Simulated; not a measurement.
In2Au under changes of volume

One of the cells (22.907 Å³/atom); the others are scaled copies at fixed shape and fractional positions:

```
Au In
1.0
     0.00000    3.25100    3.25100
     3.25100    0.00000    3.25100
     3.25100    3.25100    0.00000
Au In
1 2
Direct
  0.00000 0.00000 0.00000
  0.75000 0.75000 0.75000
  0.25000 0.25000 0.25000
```

| Quantity | Value |
| --- | --- |
| Program | unnamed code |
| Functional | r2SCAN |
| Potentials or basis | all-electron LAPW, scalar-relativistic |
| Cutoff | 240 eV (chosen from the basis error) |
| Basis error allowed | 0.002 eV/atom |
| k mesh | 7 × 7 × 7 |
| Occupations | fermi-dirac, width 0.05 eV |
| Spin | no spin polarisation |

```csv
volume (Å³/atom),energy over the lowest point (meV/atom),pressure (GPa)
21.532,50.61,8.5
21.990,29.73,6.2
22.448,15.09,4.2
22.907,5.76,2.5
23.365,?,?
23.823,0.00,-0.2
24.281,2.13,-1.2
```

**Question.** What does the run at 23.365 Å³/atom give?

**Answer.** Energy over the lowest point 0.93 meV/atom; pressure 1.1 GPa.

Worked out: A Birch-Murnaghan fit of order 3 (a polynomial in V^(-2/3)) to the other rows has its minimum at 23.73 Å³/atom with B0 = V·E''(V) = 59 GPa (rough, since the energies scatter). It gives 0.99 meV/atom at 23.365 Å³/atom, against the run's 0.93, and -dE/dV = 1.0 GPa, against 1.1.

Energies are extrapolated to zero smearing.

Cost: 7 timed runs behind this (r2SCAN single point; inputs of 3 atoms) needed 8.6 to 10 s of wall time each (median 9.7 s), on 2 threads of Arm Neoverse V2. Launch command: `dft run input.yaml --threads 2 --pin off --max-ram 8192MiB --backend cpu --events-out ev --progress --plain --runs-dir out`. The hosts were shared, so the times are rough. The program was a development build.
